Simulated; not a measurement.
# Structures of Ti2Ag: which is lowest?

Plane-wave DFT with scalar-relativistic PAW potentials, cutoff 420 eV, Γ-centred meshes chosen by cell and gap, Gaussian smearing with energies taken to zero width. Every cell was relaxed (cell and atoms) in a run of its own, within the symmetry of its start. Functional: PBE.

Relaxed structures (starts from databases or built by putting these elements on another compound's sites):
A. I4/mmm, 3 atoms in the computed cell, a = 2.943 Å, c = 12.039 Å; sites (symmetry × multiplicity) Ti 4mm × 4, Ag 4/mmm × 2; start: built
B. R-3m, 3 atoms in the computed cell, a = 2.920 Å, c = 21.276 Å; sites (symmetry × multiplicity) Ti 3m × 6, Ag -3m × 3; start: built

Problem. Rank them by energy. Could pressure change the order?

Solution.
| structure | group | E − E(lowest) (meV/atom) | V (Å³/atom) | gap on mesh (eV) |
| --- | --- | --- | --- | --- |
| A | I4/mmm | 0.0 | 17.37 | 0.00 |
| B | R-3m | 115 | 17.46 | 0.00 |

A is lowest, 115 meV/atom under B. The lowest is also the densest of these, so pressure wouldn't bring one of the others in at first order. Other structures may lie lower than all of these, and vibrations aren't counted.

Timing: of two timed runs behind this (PBE cell relaxation; inputs of 3 atoms), the shorter needed 1.7 min of wall time and the longer 1.8 min, on one thread of AMD EPYC 7B13 (Zen 3), where recorded. Some hosts were shared, and the program was a development build.
